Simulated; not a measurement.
This script for a relaxation driven by ASE of Pt, space group Im-3m with the program's Python interface holds a mistake.

`ase_relax_pt.py`
```python
"""ASE drives the relaxation of Pt."""

import warnings

import dft as az
from ase import Atoms
from ase.calculators.calculator import Calculator, all_changes
from ase.filters import FrechetCellFilter
from ase.optimize import FIRE
from ase.units import GPa
import numpy as np

params = {
    "cutoff": 450,
    "filling": "fermi_dirac",
    "kmesh": (7, 7, 7),
    "xc": "PBEsol",
}


class DFT(Calculator):
    implemented_properties = ["energy", "free_energy", "forces", "stress"]

    def calculate(self, atoms=None, properties=("energy",), system_changes=all_changes):
        super().calculate(atoms, properties, system_changes)
        bare = self.atoms.copy()
        bare.set_constraint()
        bare.set_momenta(None)
        job = (
            az.Crystal.from_ase(bare).calculation()
            .basis(params["cutoff"])
            .occupations(params["filling"])  # fractional filling near the Fermi level
            .kpoints(*params["kmesh"])
            .functional(params["xc"])
            .forces()
            .stress()
        )
        report = job.report
        self.results["free_energy"] = report["lagrangian_ev"]
        self.results["energy"] = report.get("lagrangian_sigma0_ev", report["lagrangian_ev"])
        self.results["forces"] = np.array(report["forces_ev_ang"])
        s = -np.array(report["stress_gpa"]) * GPa  # ASE counts tension as positive
        self.results["stress"] = s[[0, 1, 2, 1, 0, 0], [0, 1, 2, 2, 2, 1]]

warnings.simplefilter("ignore")
atoms = Atoms(
    ["Pt"],
    cell=[(-1.58422, 1.58422, 1.58422), (1.58422, -1.58422, 1.58422), (1.58422, 1.58422, -1.58422)],
    scaled_positions=[
        (0.0, 0.0, 0.0),
    ],
    pbc=True,
)
atoms.calc = DFT()
before = atoms.get_potential_energy(), atoms.get_volume()
target = FrechetCellFilter(atoms)
optimiser = FIRE(target, logfile=None)


def tell():
    fmax = np.linalg.norm(target.get_forces(), axis=1).max()
    print(f"step {optimiser.nsteps:2d}  E = {atoms.get_potential_energy():.5f} eV  fmax = {fmax:.4f}  V = {atoms.get_volume():.3f} A^3")


optimiser.attach(tell)
met = optimiser.run(fmax=0.02, steps=12)
print("threshold met:", bool(met), " energy gained:", round(before[0] - atoms.get_potential_energy(), 5), "eV")
print("cell lengths and angles:", np.round(atoms.cell.cellpar(), 3))
print(np.round(atoms.get_scaled_positions(), 4))
```

```console
$ python ase_relax_pt.py
Traceback (most recent call last):
  File "ase_relax_pt.py", line 55, in <module>
    before = atoms.get_potential_energy(), atoms.get_volume()
             ~~~~~~~~~~~~~~~~~~~~~~~~~~^^
  ...
  File "ase_relax_pt.py", line 38, in calculate
    report = job.report
             ^^^^^^^^^^
AttributeError: 'Calculation' object has no attribute 'report'
```
(Library frames cut from the traceback.)

Why does it end like this?

The fault: the calculation is never run. Mended:

```diff
--- before
+++ after
@@ -37,3 +37,3 @@
         )
-        report = job.report
+        report = job.run(threads=1).report
         self.results["free_energy"] = report["lagrangian_ev"]
```

The mended script runs so:

```console
$ python ase_relax_pt.py
step  0  E = -12383.71545 eV  fmax = 1.1639  V = 15.904 A^3
step  1  E = -12383.74287 eV  fmax = 0.3272  V = 15.358 A^3
step  2  E = -12383.73208 eV  fmax = 0.8990  V = 14.686 A^3
step  3  E = -12383.73727 eV  fmax = 0.7026  V = 14.786 A^3
step  4  E = -12383.74332 eV  fmax = 0.3630  V = 14.964 A^3
step  5  E = -12383.74528 eV  fmax = 0.0357  V = 15.187 A^3
step  6  E = -12383.74529 eV  fmax = 0.0340  V = 15.186 A^3
step  7  E = -12383.74530 eV  fmax = 0.0305  V = 15.184 A^3
step  8  E = -12383.74531 eV  fmax = 0.0255  V = 15.181 A^3
step  9  E = -12383.74532 eV  fmax = 0.0193  V = 15.177 A^3
threshold met: True  energy gained: 0.02987 eV
cell lengths and angles: [  2.701   2.701   2.701 109.471 109.471 109.471]
[[0. 0. 0.]]
```

Notes:
- Total energies depend on the potentials; only differences at equal settings carry meaning. A total without «per atom» is that of the cell as typed.
- No spin polarisation was allowed.
- The mesh is modest for a metal, so energies can be off by several to tens of meV an atom and pressures by half a GPa or more; differences at equal mesh fare better.
- Spin-orbit coupling, which matters for elements this heavy, is left out.
- At these settings the cell as given stands under about -12 GPa, so it isn't at this functional's equilibrium volume.
- This isn't the structure that Pt takes at ambient conditions.
- Timing: 5.9 s on 1 thread of Arm Neoverse V1 (shared host), peak memory 0.38 GiB.
